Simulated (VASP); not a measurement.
Wanted: the native input for a VASP 6.6.1 run.

| Quantity | Value |
| --- | --- |
| Task | single point |
| Functional | PBEsol |
| Potentials or basis | VASP PAW PBE potentials, release 64 (Sc_sv, S) |
| Cutoff | 520 eV |
| k mesh | 14 × 14 × 14 |
| Occupations | gaussian, width 0.1 eV |
| Spin | no spin polarisation |
| Dipole correction | no |
| Further INCAR settings | ALGO = Normal; EDIFF = 1e-07; NBANDS = 16 |

The structure of ScS lies in POSCAR:

```
ScS
1.0
    0.0000000000      2.5735991192      2.5735991192
    2.5735991192      0.0000000000      2.5735991192
    2.5735991192      2.5735991192      0.0000000000
Sc S
1 1
Direct
    0.5000000000      0.5000000000      0.5000000000
    0.0000000000      0.0000000000      0.0000000000
```

These files were run (other wordings do the same):

INCAR

```
SYSTEM = ScS
  ALGO = Normal
  EDIFF = 1E-7
  ENCUT = 520
  GGA = PS
  ISIF = 2
  ISMEAR = 0
  LASPH = .TRUE.
  LCHARG = .FALSE.
  LREAL = .FALSE.
  LWAVE = .FALSE.
  NBANDS = 16
  NELM = 100
  PREC = Accurate
  SIGMA = 0.1
```

KPOINTS

```
k-points
0
G
  14 14 14
  0 0 0
```

Potentials or basis: VASP PAW PBE potentials, release 64 (Sc_sv, S).

Run with:

```console
$ cat potpaw_PBE.64/Sc_sv/POTCAR potpaw_PBE.64/S/POTCAR > POTCAR
$ mpirun -np 1 vasp_std > vasp.out
```

It gave:

```yaml
Pressure: 0.4 GPa
Band_gap_on_the_k_mesh: none (metal or under the smearing width)
```

Caveat: the PAW data sets were made with another functional, which shifts forces and pressure a little.

Run time: 54 s on 1 thread of Intel(R) Xeon(R) Platinum 8488C (Sapphire Rapids), with other jobs on the host, peak memory 0.19 GiB.
